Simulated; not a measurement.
Set up this calculation, as the native input.

```
Task                : relaxation of cell and atoms
Functional          : BLYP
Potentials or basis : built-in PAW
Cutoff              : 420 eV (not typed: the program's choice for these potentials)
k mesh              : 8 × 8 × 8
Occupations         : fermi-dirac, width 0.05 eV
Spin                : no spin polarisation
```

Crystal: TlF.

```xyz
2
Lattice="0.0000 2.7475 3.0400 2.5900 0.0000 3.0400 2.5900 2.7475 0.0000" Properties=species:S:1:pos:R:3 pbc="T T T"
Tl    0.0000    0.0000    0.0000
F     2.5900    2.7475    3.0400
```

The input as run:

input.yaml

```yaml
crystal:
  lattice:
    - [0.0, 2.7475, 3.04]
    - [2.59, 0.0, 3.04]
    - [2.59, 2.7475, 0.0]
  atoms:
    - { symbol: Tl, position: [0.0, 0.0, 0.0] }
    - { symbol: F, position: [0.5, 0.5, 0.5] }
hamiltonian:
  xc: blyp
  pseudopotentials: { kind: paw }
kpoints:
  mp_grid: { grid: [8, 8, 8] }
scf:
  occupations: { method: fermi_dirac, width: 0.05 }
output:
  forces: true
  stress: true
  eigenvalues: true
relax:
  f_tol: 0.01
  max_steps: 40
  cell: { stress_tol: 0.05 }
```

Potentials or basis: built-in PAW.

Command:

```console
$ dft run input.yaml --threads 2 --pin off --max-ram 5632MiB --backend cpu --events-out ev --progress --plain --runs-dir out
```

Results of the run:

| Property | Result |
| --- | --- |
| Relaxed volume | 24.29 Å³/atom |
| Relaxed cell | a = 4.099 Å, b = 4.096 Å, c = 4.093 Å, α = 60.07°, β = 60.00°, γ = 59.94° |
| Space group after relaxing (to 0.05 Å) | Fm-3m (No. 225) |
| Energy gained by relaxing | 76.6 meV/atom |
| Ionic steps | 11 |
| Pressure after relaxing | 0.0 GPa |
| Band gap on the k mesh | 2.54 eV, direct |

Caveat: the plane-wave basis is chosen anew once the cell has moved, so the energies of steps on either side of that aren't comparable; the pressure holds a Pulay correction of +0.3 GPa for the finite cutoff; spin-orbit coupling is left out, which as a rule narrows the gap of such compounds by several tenths of an eV; the PAW data sets come from PBE, with cores solved anew for the run's functional, which leaves a small shift of forces and pressure.

It took 18 s on 2 threads of Arm Neoverse V2 (shared host), peak memory 0.36 GiB.
